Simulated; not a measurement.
PbI2:

```
Pb I
1.0
     4.55500    0.00000    0.00000
    -2.27750    3.94475    0.00000
     0.00000    0.00000    6.97700
Pb I
1 2
Direct
  0.00000 0.00000 0.00000
  0.66667 0.33333 0.73500
  0.33333 0.66667 0.26500
```

Base run:

```yaml
Program: an electronic-structure code
Functional: PBE
Potentials_or_basis: all-electron LAPW, scalar-relativistic
Cutoff: 163 eV (chosen from the basis error)
Basis_error_allowed: 0.002 eV/atom
k_mesh: 7 × 7 × 4
Occupations: fermi-dirac, width 0.05 eV
Spin: no spin polarisation
```

Its results: band gap on the k mesh 2.22 eV, direct; pressure 1.8 GPa; largest force 0.173 eV/Å.

Task: The run is repeated on the same cell with these changes: functional from PBE to PBEsol. What comes out?

Result: Band gap on the k mesh 2.12 eV, direct; pressure 0.1 GPa; largest force 0.009 eV/Å.

PBEsol binds more tightly than PBE, so the same cell stands under less pressure.

Caveats: spin-orbit coupling is left out, which as a rule narrows the gap of such compounds by several tenths of an eV; this functional lacks dispersion, which binds the layers, so the pressure and a relaxed spacing across them are unreliable.

Wall-clock times with 3 atoms in the input: PBEsol band structure, 22 s; PBE band structure, 22 s. They ran on 2 threads of Arm Neoverse V1. The times give a sense of scale, and aren't a controlled comparison. The hosts were shared, and the program was a development build.
